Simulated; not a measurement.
From input file to script: LiTiTe₂, space group P-3m1.

```yaml
crystal:
  lattice:
    - [4.00214553, 0.0, 0.0]
    - [-2.00107277, 3.4659597, 0.0]
    - [0.0, 0.0, 6.87854798]
  atoms:
    - { symbol: Li, position: [0.0, 0.0, 0.5] }
    - { symbol: Ti, position: [0.0, 0.0, 0.0] }
    - { symbol: Te, position: [0.3333333333333333, 0.6666666666666666, 0.23863635] }
    - { symbol: Te, position: [0.6666666666666666, 0.3333333333333333, 0.76136365] }
kpoints:
  mp_grid:
    grid: [6, 6, 3]
  band_path:
    path:
      - [0.0, 0.0, 0.0]
      - [0.5, 0.0, 0.0]
      - [0.33333, 0.33333, 0.0]
      - [0.0, 0.0, 0.5]
      - [0.5, 0.0, 0.5]
      - [0.33333, 0.33333, 0.5]
    npoints: 1
hamiltonian:
  xc: pbesol
scf:
  occupations:
    method: fermi_dirac
output:
  fatbands: true
```

The script, `fatbands.py`:
```python
# -*- coding: utf-8 -*-
"""Orbital character of the bands of LiTiTe2."""

from dataclasses import dataclass
from pathlib import Path

import dft as az
import pandas as pd


@dataclass
class Settings:
    functional: str = "pbesol"
    mesh: tuple[int, ...] = (6, 6, 3)
    filling: str = "Fermi-Dirac"


cfg = Settings()


def main():
    litite2 = (
        az.Lattice.of((4.00214553, 0.0, 0.0), (-2.00107277, 3.4659597, 0.0), (0.0, 0.0, 6.87854798))
        .atom("Li", (0.0, 0.0, 0.5))
        .atom("Ti", (0.0, 0.0, 0.0))
        .atom("Te", (1 / 3, 2 / 3, 0.23863635))
        .atom("Te", (2 / 3, 1 / 3, 0.76136365))
    )

    points = {"G": (0.0, 0.0, 0.0), "M": (0.5, 0.0, 0.0), "K": (0.33333, 0.33333, 0.0), "A": (0.0, 0.0, 0.5), "L": (0.5, 0.0, 0.5), "H": (0.33333, 0.33333, 0.5)}
    base = (
        litite2.calculation()
        .functional(cfg.functional)
        .kpoints(*cfg.mesh)  # sampling of the Brillouin zone
        .occupations(cfg.filling)  # fractional filling near the Fermi level
        .band_structure(list(points.values()), intervals=1)  # levels along the path at the converged density
        .fat_bands()
    )
    res = base.run(threads=1, pin="off")
    summary = res.report
    file = Path(res.write_results("results")) / "fatbands.tsv"
    names = file.read_text().splitlines()[0].lstrip("# ").split("\t")
    table = pd.read_csv(file, sep="\t", comment="#", names=names)
    near = table[table.e_minus_ef.abs() < 3]
    for ik, label in enumerate(points):
        print(label)
        for _, row in near[near.ik == ik].iterrows():
            main = row[names[4:]].astype(float).nlargest(2)
            print(f"   band {int(row.band):3d} {row.e_minus_ef:7.3f} eV  " + ", ".join(f"{k} {v:.2f}" for k, v in main.items()))


if __name__ == "__main__":
    main()
```

```console
$ python fatbands.py
DeckWarning: basis.ecutwfc = 420 eV, auto-derived from the records' recommended cutoffs: set by Li (normal level)
G
   band  18  -2.340 eV  ti1_l2_3D 0.49, te2_l1_5P 0.25
   band  19  -2.340 eV  ti1_l2_3D 0.49, te2_l1_5P 0.25
   band  20  -0.755 eV  te2_l1_5P 0.49, te3_l1_5P 0.49
   band  21  -0.280 eV  te2_l1_5P 0.49, te3_l1_5P 0.49
   band  22  -0.280 eV  te2_l1_5P 0.49, te3_l1_5P 0.49
   band  23   0.040 eV  ti1_l2_3D 0.98, te2_l1_5P 0.00
   band  24   0.040 eV  ti1_l2_3D 0.98, te2_l1_5P 0.00
   band  25   0.091 eV  ti1_l2_3D 0.88, li0_l0_2S 0.02
   band  26   2.250 eV  ti1_l2_3D 0.49, te2_l1_5P 0.24
   band  27   2.250 eV  ti1_l2_3D 0.49, te2_l1_5P 0.24
M
   band  20  -2.890 eV  ti1_l2_3D 0.31, te2_l1_5P 0.30
   band  21  -2.322 eV  ti1_l2_3D 0.43, te2_l1_5P 0.28
   band  22  -2.118 eV  te2_l1_5P 0.49, te3_l1_5P 0.49
   band  23  -0.310 eV  ti1_l2_3D 0.81, te2_l1_5P 0.04
   band  24   0.616 eV  ti1_l2_3D 1.00, te2_l1_5P 0.00
   band  25   0.833 eV  ti1_l2_3D 0.91, ti1_l0_4S 0.06
   band  26   1.737 eV  ti1_l2_3D 0.54, ti1_l0_4S 0.13
   band  27   2.440 eV  ti1_l2_3D 0.56, te2_l1_5P 0.21
K
   band  23   0.379 eV  ti1_l2_3D 0.90, ti1_l0_4S 0.05
   band  24   0.802 eV  ti1_l2_3D 0.85, te2_l1_5P 0.07
   band  25   0.802 eV  ti1_l2_3D 0.85, te2_l1_5P 0.07
   band  26   1.326 eV  ti1_l2_3D 0.72, te2_l1_5P 0.07
   band  27   1.326 eV  ti1_l2_3D 0.72, te2_l1_5P 0.07
A
   band  19  -2.308 eV  ti1_l2_3D 0.50, te2_l1_5P 0.25
   band  20  -2.308 eV  ti1_l2_3D 0.50, te2_l1_5P 0.25
   band  21  -0.376 eV  te2_l1_5P 0.49, te3_l1_5P 0.49
   band  22  -0.376 eV  te2_l1_5P 0.49, te3_l1_5P 0.49
   band  23   0.018 eV  ti1_l2_3D 0.97, te2_l1_5P 0.00
   band  24   0.018 eV  ti1_l2_3D 0.97, te2_l1_5P 0.00
   band  25   0.484 eV  ti1_l2_3D 0.78, ti1_l0_4S 0.06
   band  26   2.422 eV  ti1_l2_3D 0.49, te2_l1_5P 0.24
   band  27   2.422 eV  ti1_l2_3D 0.49, te2_l1_5P 0.24
L
   band  19  -2.992 eV  te2_l1_5P 0.34, te3_l1_5P 0.34
   band  20  -2.591 eV  ti1_l2_3D 0.36, te2_l1_5P 0.32
   band  21  -1.953 eV  te2_l1_5P 0.48, te3_l1_5P 0.48
   band  22  -1.704 eV  te2_l1_5P 0.48, te3_l1_5P 0.48
   band  23  -0.565 eV  ti1_l2_3D 0.86, te2_l1_5P 0.03
   band  24   0.610 eV  ti1_l2_3D 0.99, te2_l1_5P 0.00
   band  25   0.820 eV  ti1_l2_3D 0.92, ti1_l0_4S 0.05
   band  26   1.746 eV  ti1_l2_3D 0.60, te2_l1_5P 0.15
   band  27   2.352 eV  ti1_l2_3D 0.60, te2_l1_5P 0.08
H
   band  21  -2.307 eV  te2_l1_5P 0.34, te3_l1_5P 0.34
   band  22  -2.307 eV  te2_l1_5P 0.34, te3_l1_5P 0.34
   band  23   0.378 eV  ti1_l2_3D 0.91, ti1_l0_4S 0.04
   band  24   0.497 eV  ti1_l2_3D 0.87, te2_l1_5P 0.04
   band  25   0.497 eV  ti1_l2_3D 0.87, te2_l1_5P 0.04
   band  26   2.064 eV  ti1_l2_3D 0.55, te2_l1_5P 0.15
   band  27   2.064 eV  ti1_l2_3D 0.55, te2_l1_5P 0.15
```
(Warnings from the package without file and line.)

Caveats:
- The computed bands are complete only to about 2.7 eV above the Fermi level.
- The mesh is modest for a metal, so energies can be off by several to tens of meV an atom and pressures by half a GPa or more; differences at equal mesh fare better.
- This cell is a computed structure, which may not be the phase found in nature.
- Levels are Kohn-Sham eigenvalues on this mesh, without spin-orbit coupling.
- Energies are less the Fermi level and bands count from 0. Only the largest channels are printed, equivalent atoms hold more, and in degenerate sets the split between sites is arbitrary; shells that the potentials lack have no channel.
- Finished in 3.5 s on 1 thread of Arm Neoverse V2 (shared host), peak memory 0.47 GiB.

(A comment or docstring line of the script was reworded after the run, the code is as it ran; lines on the test bed's own set-up are left out of the output.)
